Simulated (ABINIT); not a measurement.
ZrO2:

```
CELL_PARAMETERS angstrom
0.00000 2.54507 2.54507
2.54507 0.00000 2.54507
2.54507 2.54507 0.00000
ATOMIC_POSITIONS crystal
Zr 0.00000 0.00000 0.00000
O 0.75000 0.75000 0.75000
O 0.25000 0.25000 0.25000
```

Measurements of this composition are mostly on another form, of space group No. 14.

Program: ABINIT 10.8.3 (patched build). Alike in all runs: no spin polarisation; cell as given; cutoff (eV) 952. Hardware: 4 MPI ranks on Arm Neoverse V2, with other jobs on the host.

Order these runs on this cell by their wall time, lowest first.
A. task single point; level PBE-EpsX; potentials or basis SPMS NC PBE v1.0; k mesh 6 × 6 × 6; smearing fixed; most SCF steps 60; thinning of the exchange mesh (fockdownsampling) 2 × 2 × 2; dielectric constant that sets the share 5.72147
B. task dielectric tensor; level PBE; potentials or basis PseudoDojo NC SR PBE v0.4.1 standard; k mesh 4 × 4 × 4, with 4 shifts; smearing fixed; stop of the response cycle (tolvrs) 1e-10; acoustic sum rule (asr) 1
C. task single point; level PBE; potentials or basis PseudoDojo NC SR PBE v0.4.1 standard; k mesh 7 × 7 × 7; smearing fermi-dirac 0.05 eV

C (7.7 s), B (130 s), A (860 s).
